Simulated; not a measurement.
The system is CdI2.

```
CELL_PARAMETERS angstrom
4.24400 0.00000 0.00000
-2.12200 3.67541 0.00000
0.00000 0.00000 6.85900
ATOMIC_POSITIONS crystal
I 0.66667 0.33333 0.75080
I 0.33333 0.66667 0.24920
Cd 0.00000 0.00000 0.00000
```

Base run:

- Program: an electronic-structure code
- Functional: PBE0
- Potentials or basis: built-in PAW
- Cutoff: 420 eV (not typed: the program's choice for these potentials)
- k mesh: 6 × 6 × 4
- Occupations: fermi-dirac, width 0.05 eV
- Spin: no spin polarisation

Its results: band gap on the k mesh 4.05 eV, indirect (least direct gap 4.32 eV); pressure 1.0 GPa; largest force 0.030 eV/Å.

Q: The run is repeated on the same cell with these changes: functional from PBE0 to HSE06. What comes out?

A: Band gap on the k mesh 3.36 eV, indirect (least direct gap 3.66 eV); pressure 1.1 GPa; largest force 0.025 eV/Å.

Caveats: spin-orbit coupling is left out, which moves the levels of the heavy elements; this functional lacks dispersion, which binds the layers, so the pressure and a relaxed spacing across them are unreliable; the PAW data sets come from PBE, with cores solved anew for the run's functional, which leaves a small shift of forces and pressure; the thresholds are loose for stress.

Wall time of the runs with 3 atoms in the input: PBE0 band structure, 88 s; HSE06 band structure, 94 s. They ran on one NVIDIA H100 GPU, with 2 threads of AMD EPYC 7R13 (Zen 3). Each time covers all that its run computed. The hosts were shared with other jobs. The program was a development build.
